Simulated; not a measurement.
The system is TaCuN2.

```
Ta Cu N
1.0
     1.56800    0.90529    5.81267
    -1.56800    0.90529    5.81267
     0.00000   -1.81057    5.81267
Ta Cu N
1 1 2
Direct
  0.50000 0.50000 0.50000
  0.00000 0.00000 0.00000
  0.88100 0.88100 0.88100
  0.11900 0.11900 0.11900
```

Base run:

```yaml
Program: an electronic-structure code
Functional: r2SCAN0 form with a typed share of exact exchange
Potentials_or_basis: built-in PAW
Cutoff: "500 eV (not typed: the program's choice for these potentials)"
k_mesh: 6 × 6 × 6
Occupations: fermi-dirac, width 0.05 eV
Spin: no spin polarisation
```

Its results: band gap on the k mesh 3.71 eV, indirect (least direct gap 4.29 eV); pressure 19.0 GPa; largest force 6.671 eV/Å.

Task: The run is repeated on the same cell with these changes: share of exact exchange from 0.35 to 0.1. What comes out?

Result: Band gap on the k mesh 1.97 eV, indirect (least direct gap 2.40 eV); pressure 20.3 GPa; largest force 6.716 eV/Å.

Caveats: spin-orbit coupling is left out, which moves the levels of the heavy elements; the PAW data sets come from PBE, with cores solved anew for the run's functional, which leaves a small shift of forces and pressure; forces of over 1 eV/Å show positions far from the minimum, so gaps and moduli don't describe the material at rest; the thresholds are loose for stress.

A k mesh can miss the band edges.

Cost: of two timed runs behind this (inputs of 4 atoms), the shorter took 78 s of wall time and the longer 96 s, on 2 threads of Arm Neoverse V1. Launch command: `dft run input.yaml --threads 2 --pin off --max-ram 5632MiB --backend cpu --events-out ev --progress --plain --runs-dir out`. The hosts were shared with other jobs. The program was a development build.
